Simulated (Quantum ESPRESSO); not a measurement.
The system is InTe.

```
Te In
1.0
    -4.30882    4.30882    3.60054
     4.30882   -4.30882    3.60054
     4.30882    4.30882   -3.60054
Te In
4 4
Direct
  0.32082 0.82082 0.14165
  0.82082 0.67918 0.50000
  0.17918 0.32082 0.50000
  0.67918 0.17918 0.85835
  0.75000 0.25000 0.50000
  0.25000 0.75000 0.50000
  0.25000 0.25000 0.00000
  0.75000 0.75000 0.00000
```

The cell is a database's computed one.

Base run:

| Item | Value |
| --- | --- |
| Program | Quantum ESPRESSO 7.5 |
| Functional | LDA |
| Potentials or basis | GBRV 1.5 LDA |
| Cutoff | 762 eV |
| Density cutoff | 6095 eV |
| k mesh | 5 × 5 × 5 |
| Occupations | fermi-dirac, width 0.05 eV |
| Spin | no spin polarisation |

Its results: pressure -2.9 GPa; largest force 0.008 eV/Å.

Q: The run is repeated on the same cell with these changes: functional from LDA to PBEsol; potentials or basis from GBRV 1.5 LDA to GBRV 1.5 PBEsol. What comes out?

A: Pressure -1.7 GPa; largest force 0.130 eV/Å.

Wall-clock times with 8 atoms in the input: LDA band structure, 12 min; PBEsol band structure, 12 min. They ran on 2 MPI ranks of Intel Xeon Platinum 8259CL (Skylake/Cascade Lake). This isn't a like-for-like benchmark. The hosts were shared, so the times are rough.
